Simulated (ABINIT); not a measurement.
BiO:

```
Bi O
1.0
     1.99990    1.15464    3.12233
    -1.99990    1.15464    3.12233
     0.00000   -2.30928    3.12233
Bi O
1 1
Direct
  0.00727 0.00727 0.00727
  0.26773 0.26773 0.26773
```

The cell comes from a database or a generator and needn't be the stable form of this composition.

Base run:

- Program: ABINIT 10.8.3 (patched build)
- Functional: PBE
- Potentials or basis: JTH PAW PBE v2.0
- Cutoff: 626 eV
- k mesh: 8 × 8 × 8
- Occupations: fermi-dirac, width 0.05 eV
- Spin: spin-orbit coupling, no magnetisation

Its results: band gap on the k mesh none (metal or under the smearing width); pressure 2.0 GPa; largest force 0.035 eV/Å.

The run is repeated on the same cell with these changes: spin from spin-orbit coupling, no magnetisation to no spin polarisation. What comes out?

Band gap on the k mesh none (metal or under the smearing width); pressure 0.1 GPa; largest force 0.015 eV/Å.

Caveats: spin-orbit coupling is left out, which moves the levels of the heavy elements (some runs); an odd number of electrons without spin polarisation forces a metal (some runs); a magnetic or distorted state may lie lower (some runs).

Wall time of the runs with 2 atoms in the input: PBE band structure, 96 s; PBE band structure with spin-orbit coupling, 23 min. They ran on one thread of Intel Xeon Platinum 8259CL (Skylake/Cascade Lake). Launch command: `abinit run.abi > log 2>&1`. This isn't a like-for-like benchmark. The hosts were shared with other jobs.
